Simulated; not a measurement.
## What is wrong with this input? (NiO₂)

Someone meant to compute NiO₂ with r2SCAN, plane waves and PAW and wrote this input.

```yaml
crystal:
  lattice:
    - [2.4377, -1.40705, 0.0]
    - [2.4377, 1.40705, 0.0]
    - [-1.60732, 0.0, 4.52531]
  atoms:
    - { symbol: Ni, position: [0.0, 0.0, 0.0] }
    - { symbol: O, position: [0.738, 0.738, 0.231], spin: 2.0 }
    - { symbol: O, position: [0.262, 0.262, 0.769] }
basis:
  ecutwfc: 500
kpoints:
  mp_grid: { grid: [12, 12, 6] }
hamiltonian:
  xc: r2scan
scf:
  occupations: { method: gaussian, width: 0.02 }
output:
  forces: true
  stress: true
  eigenvalues: true
  populations: true
magnetization:
  spin_polarized: false
```

Command:

```bash
dft run input.yaml --threads 1 --pin off --max-ram 2560MiB --backend cpu --events-out ev --progress --plain --runs-dir out
```

From the log:

```text
Error: inconsistent input (magnetization.spin_polarized): false but per-atom `spin:`, `per_species`, `initial_magnetization`, `magnetic_field`, or `spin_locking` is set
```

Task: Which fault does the input hold?
A. A charge on a gapped cell under fixed occupations
B. A cutoff meant in rydberg typed as eV
C. Lattice vectors in bohr read as angstrom
D. Starting moments without spin polarisation
E. Fixed occupations on a metal

Result: D. Moments need two spin channels. The cure is the moments removed, as this run is meant to be without spin (a magnetic crystal would need spin polarisation switched on instead).

Mended input, as a difference:

```diff
 crystal:
   atoms:
-    - { symbol: O, position: [0.738, 0.738, 0.231], spin: 2.0 }
+    - { symbol: O, position: [0.738, 0.738, 0.231] }
-magnetization:
-  spin_polarized: false
```

Result of the mended run: a gap on the mesh of 1.15 eV, a pressure of -18.41 GPa.

The mended run took 43 s on 1 thread of Intel(R) Xeon(R) Processor @ 2.50GHz (Skylake/Cascade Lake), on a shared host, peak memory 0.53 GiB.